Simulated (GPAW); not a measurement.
# ZnS (F-43m) in GPAW: a series of runs, part 3 of 3

GPAW 26.7.0. The steps go on from the part before.

### Step 5. Equation of state, r4SCAN

run.py

```python
from ase.eos import EquationOfState
from ase.io import Trajectory, read
from ase.units import GPa
from gpaw import GPAW, PW

atoms = read('ZnS.xyz')

traj = Trajectory('eos.traj', 'w')
volumes, energies = [], []
for x in [0.94, 0.96, 0.98, 1.0, 1.02, 1.04, 1.06]:
    a = atoms.copy()
    a.set_cell(atoms.cell * x**(1 / 3), scale_atoms=True)
    calc = GPAW(mode=PW(600),
                xc='MGGA_X_R4SCAN+MGGA_C_R2SCAN',
                kpts={'size': (7, 7, 7), 'gamma': True},
                occupations={'name': 'fermi-dirac', 'width': 0.05},
                nbands=18,
                convergence={'density': 1e-05, 'energy': 1e-05},
                maxiter=150,
                txt=f'eos-{x:.2f}.txt')
    a.calc = calc
    energies.append(a.get_potential_energy(force_consistent=True))
    volumes.append(a.get_volume())
    p = -a.get_stress()[:3].mean() / GPa
    calc.write(f'eos-{x:.2f}.gpw')
    traj.write(a)
    print(f'{x:.2f} {volumes[-1]:10.4f} A^3 {energies[-1]:14.6f} eV {p:9.3f} GPa', flush=True)

v0, e0, B = EquationOfState(volumes, energies, eos='birchmurnaghan').fit()
print(f'V0 = {v0:.4f} A^3, E0 = {e0:.6f} eV, B0 = {B / GPa:.2f} GPa')
```

ZnS.xyz

```xyz
2
Lattice="0.0000000000 2.7020000000 2.7020000000 2.7020000000 0.0000000000 2.7020000000 2.7020000000 2.7020000000 0.0000000000" Properties=species:S:1:pos:R:3 pbc="T T T"
Zn     4.0530000000      4.0530000000      4.0530000000
S      0.0000000000      0.0000000000      0.0000000000
```

Potentials or basis: GPAW PAW data sets (gpaw-data 1.2.1), pw.

Started as:

```sh
OMP_NUM_THREADS=1 python run.py
```

Results (log left out):

* Equilibrium volume: 19.33 Å³/atom (rough: see the caveat)
* Bulk modulus: 81 GPa (rough)

Energy against volume, from the lowest point:
| volume (Å³/atom) | energy (meV/atom) |
| --- | --- |
| 18.543 | 8.69 |
| 18.938 | 2.08 |
| 19.332 | 0.00 |
| 19.727 | 1.96 |
| 20.121 | 7.55 |
| 20.516 | 16.38 |
| 20.910 | 28.09 |

Caveat: the PAW data sets were made with another functional, which shifts forces and pressure a little.

### Step 6. Equation of state, vdW-DF

Changes to run.py since step 5:

```diff
@@ -1 +1,3 @@
+import spglib
+from ase import Atoms
 from ase.eos import EquationOfState
@@ -5,3 +7,6 @@
 
-atoms = read('ZnS.xyz')
+atoms = read('ZnS.cif')
+cell, positions, numbers = spglib.find_primitive(
+    (atoms.cell[:], atoms.get_scaled_positions(), atoms.numbers), symprec=1e-4)
+atoms = Atoms(numbers, cell=cell, scaled_positions=positions, pbc=True)
 
@@ -13,3 +18,3 @@
     calc = GPAW(mode=PW(600),
-                xc='MGGA_X_R4SCAN+MGGA_C_R2SCAN',
+                xc={'name': 'vdW-DF', 'backend': 'libvdwxc'},
                 kpts={'size': (7, 7, 7), 'gamma': True},
@@ -23,6 +28,5 @@
     volumes.append(a.get_volume())
-    p = -a.get_stress()[:3].mean() / GPa
     calc.write(f'eos-{x:.2f}.gpw')
     traj.write(a)
-    print(f'{x:.2f} {volumes[-1]:10.4f} A^3 {energies[-1]:14.6f} eV {p:9.3f} GPa', flush=True)
+    print(f'{x:.2f} {volumes[-1]:10.4f} A^3 {energies[-1]:14.6f} eV', flush=True)
```

ZnS.cif

```cif
data_ZnS
_cell_length_a 5.40400000
_cell_length_b 5.40400000
_cell_length_c 5.40400000
_cell_angle_alpha 90.00000000
_cell_angle_beta 90.00000000
_cell_angle_gamma 90.00000000
_space_group_name_H-M_alt 'F-43m'
_space_group_name_Hall 'F -4 2 3'
_space_group_IT_number 216
loop_
_space_group_symop_operation_xyz
'x,y,z'
'y,-x,-z'
'-x,-y,z'
'-y,x,-z'
'x,-y,-z'
'y,x,z'
'-x,y,-z'
'-y,-x,z'
'z,x,y'
'-z,y,-x'
'z,-x,-y'
'-z,-y,x'
'-z,x,-y'
'z,y,x'
'-z,-x,y'
'z,-y,-x'
'y,z,x'
'-x,-z,y'
'-y,z,-x'
'x,-z,-y'
'-y,-z,x'
'x,z,y'
'y,-z,-x'
'-x,z,-y'
'x,y+1/2,z+1/2'
'y,-x+1/2,-z+1/2'
'-x,-y+1/2,z+1/2'
'-y,x+1/2,-z+1/2'
'x,-y+1/2,-z+1/2'
'y,x+1/2,z+1/2'
'-x,y+1/2,-z+1/2'
'-y,-x+1/2,z+1/2'
'z,x+1/2,y+1/2'
'-z,y+1/2,-x+1/2'
'z,-x+1/2,-y+1/2'
'-z,-y+1/2,x+1/2'
'-z,x+1/2,-y+1/2'
'z,y+1/2,x+1/2'
'-z,-x+1/2,y+1/2'
'z,-y+1/2,-x+1/2'
'y,z+1/2,x+1/2'
'-x,-z+1/2,y+1/2'
'-y,z+1/2,-x+1/2'
'x,-z+1/2,-y+1/2'
'-y,-z+1/2,x+1/2'
'x,z+1/2,y+1/2'
'y,-z+1/2,-x+1/2'
'-x,z+1/2,-y+1/2'
'x+1/2,y,z+1/2'
'y+1/2,-x,-z+1/2'
'-x+1/2,-y,z+1/2'
'-y+1/2,x,-z+1/2'
'x+1/2,-y,-z+1/2'
'y+1/2,x,z+1/2'
'-x+1/2,y,-z+1/2'
'-y+1/2,-x,z+1/2'
'z+1/2,x,y+1/2'
'-z+1/2,y,-x+1/2'
'z+1/2,-x,-y+1/2'
'-z+1/2,-y,x+1/2'
'-z+1/2,x,-y+1/2'
'z+1/2,y,x+1/2'
'-z+1/2,-x,y+1/2'
'z+1/2,-y,-x+1/2'
'y+1/2,z,x+1/2'
'-x+1/2,-z,y+1/2'
'-y+1/2,z,-x+1/2'
'x+1/2,-z,-y+1/2'
'-y+1/2,-z,x+1/2'
'x+1/2,z,y+1/2'
'y+1/2,-z,-x+1/2'
'-x+1/2,z,-y+1/2'
'x+1/2,y+1/2,z'
'y+1/2,-x+1/2,-z'
'-x+1/2,-y+1/2,z'
'-y+1/2,x+1/2,-z'
'x+1/2,-y+1/2,-z'
'y+1/2,x+1/2,z'
'-x+1/2,y+1/2,-z'
'-y+1/2,-x+1/2,z'
'z+1/2,x+1/2,y'
'-z+1/2,y+1/2,-x'
'z+1/2,-x+1/2,-y'
'-z+1/2,-y+1/2,x'
'-z+1/2,x+1/2,-y'
'z+1/2,y+1/2,x'
'-z+1/2,-x+1/2,y'
'z+1/2,-y+1/2,-x'
'y+1/2,z+1/2,x'
'-x+1/2,-z+1/2,y'
'-y+1/2,z+1/2,-x'
'x+1/2,-z+1/2,-y'
'-y+1/2,-z+1/2,x'
'x+1/2,z+1/2,y'
'y+1/2,-z+1/2,-x'
'-x+1/2,z+1/2,-y'
loop_
_atom_site_label
_atom_site_type_symbol
_atom_site_symmetry_multiplicity
_atom_site_Wyckoff_symbol
_atom_site_fract_x
_atom_site_fract_y
_atom_site_fract_z
_atom_site_occupancy
Zn1 Zn 4 c 0.2500000000 0.2500000000 0.2500000000 1
S1 S 4 a 0.0000000000 0.0000000000 0.0000000000 1
```

Potentials or basis: GPAW PAW data sets (gpaw-data 1.2.1), pw.

Started as:

```sh
OMP_NUM_THREADS=1 python run.py
```

Results (log left out):

```yaml
Equilibrium_volume: "21.63 Å³/atom (rough: see the caveat)"
Bulk_modulus: 60 GPa (rough)
```

Energy against volume, from the lowest point:
| volume (Å³/atom) | energy (meV/atom) |
| --- | --- |
| 18.543 | 102.33 |
| 18.938 | 73.75 |
| 19.332 | 50.46 |
| 19.727 | 31.87 |
| 20.121 | 17.45 |
| 20.516 | 6.95 |
| 20.910 | 0.00 |

Caveat: the minimum lies near or beyond the end of the volumes run; the PAW data sets were made with another functional, which shifts forces and pressure a little.

### Step 7. Summary

```tsv
task	level	potentials or basis	band path	band points	data set	gap on the mesh (eV)	pressure (GPa)
band structure	LDA	the program's PAW data sets (release 1.2.1) made for this functional, pw	GXWKGLUWLK,UX	80	-	1.86	-4.9
band structure	PBE	GPAW PAW data sets (gpaw-data 1.2.1), newer versions, pw	GXWKGLUWLK,UX	80	S v3	2.11	1.7
equation of state	r4SCAN	GPAW PAW data sets (gpaw-data 1.2.1), pw	-	-	-	-	-
equation of state	vdW-DF	GPAW PAW data sets (gpaw-data 1.2.1), pw	-	-	-	-	-
```

Alike in all rows: no spin polarisation; cell as given; k mesh 7 × 7 × 7; cutoff (eV) 600; smearing fermi-dirac 0.05 eV.

Caveats: the PAW data sets were made with another functional, which shifts forces and pressure a little (some runs); the minimum lies near or beyond the end of the volumes run (some runs).

Total energies depend on the potentials used, so only differences within one code and one set of settings carry meaning.

### Step 8. Comparison with measurements

Step 3. Against the measured gap of ZnS, 3.85 eV (direct; 19 K; quoted in “Electronic, vibrational, and thermodynamic properties of ZnS (zincblende and rocksalt structure)”, 2009, arxiv:0911.5022), the calculated 1.86 eV is off by -1.99 eV. So large a miss can be the level of theory's own, or it may mean another phase, state or a wrong row. The value is that of LDA, without temperature or zero-point motion. Semilocal functionals fall short of measured gaps as a rule.

Step 4. Measured gap of ZnS: 3.85 eV (direct; 19 K; quoted in “Electronic, vibrational, and thermodynamic properties of ZnS (zincblende and rocksalt structure)”, 2009, arxiv:0911.5022). This calculation gives 2.11 eV (-1.74 eV). The value is that of PBE, without temperature or zero-point motion. Semilocal functionals fall short of measured gaps as a rule.
